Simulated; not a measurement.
**InBi (P4/nmm): other levels of theory at one geometry**

The task here is to estimate one member of a computed series from the others.

The COD entry's cell or inner coordinates are ideal or old and differ from later refinements, so a difference from it is no clean test against experiment.

Method: DFT at several levels, plane waves, PAW.

## The system as given

The structure is tetragonal, space group P4/nmm (No. 129). Conventional cell: a = 4.983 Å, b = 4.983 Å, c = 5.018 Å, α = 90.00°, β = 90.00°, γ = 90.00°. Around In (site symmetry -4m2) lie 4 Bi at 3.18 Å and 4 In at 3.52 Å. Bi (site symmetry 4mm) has 4 In at 3.18 Å in its first shell of neighbours.

Coordinates:

```
CELL_PARAMETERS angstrom
4.98320 0.00000 0.00000
0.00000 4.98320 0.00000
0.00000 0.00000 5.01826
ATOMIC_POSITIONS crystal
In 0.00000 0.00000 0.00000
In 0.50000 0.50000 0.00000
Bi 0.00000 0.50000 0.39350
Bi 0.50000 0.00000 0.60650
```

An earlier run at PBE left this cell at 31.154 Å³/atom and -0.02 GPa (8×8×8 mesh), a metal on this mesh.

Levels to run: PBE+SOC; r²SCAN; PBEsol; LDA. Hardware: 4 threads of Intel Xeon 6975P-C (Granite Rapids), shared host.

Set-up of the first run:

input.yaml

```yaml
crystal:
  lattice:
    - [4.983196465, 0.0, 0.0]
    - [0.0, 4.983196465, 0.0]
    - [0.0, 0.0, 5.0182640995]
  atoms:
    - { symbol: In, position: [0.0, 0.0, 0.0] }
    - { symbol: In, position: [0.5, 0.5, 0.0] }
    - { symbol: Bi, position: [0.0, 0.5, 0.3934968593] }
    - { symbol: Bi, position: [0.5, 0.0, 0.6065031407] }
basis:
  ecutwfc: 420
  ecutrho_ratio: 4
kpoints:
  mp_grid: { grid: [8, 8, 8] }
hamiltonian:
  xc: pbe
scf:
  occupations: { method: gaussian, width: 0.05 }
output:
  forces: true
  stress: true
  eigenvalues: true
  populations: true
  dos: { projected: true, de: 0.02 }
  write_density: true
  write_potential: true
  elf: true
  volumetric_format: npy
magnetization:
  noncollinear: true
  spin_orbit: true
```

Started as:

```bash
$ dft run input.yaml --threads 4 --pin off --max-ram 7168MiB --backend cpu --events-out ev --progress --plain --runs-dir out
```

Among the steps run: PBE+SOC; r²SCAN; PBEsol; LDA.

One of the session's tables, all rows but one given; the rest of the session is left out.

```
  level  pressure (GPa)
    PBE             0.0
    LDA               ?
 PBEsol            -2.6
PBE+SOC             0.9
 r²SCAN            -1.1
```

Estimate the missing values for LDA.

**Answer.** pressure (GPa): -3.9. In the column «pressure (GPa)» it is the lowest.

The pressure runs from -3.9 GPa (LDA) to 0.9 GPa (PBE+SOC); a negative pressure means that level wants a smaller cell, a positive one a larger cell. Total energies of different levels have different zeros and can't be compared.

Wall times with 4 atoms in the input: PBEsol single point, 3 s; LDA single point, 3.3 s; r2SCAN single point, 7.3 s; PBE single point, 17 s; PBE single point with spin-orbit coupling, 23 s. They ran on 4 threads of Intel Xeon 6975P-C (Granite Rapids). Each time covers all that its run computed. The machines were shared, so the times are rough. The program was a development build.
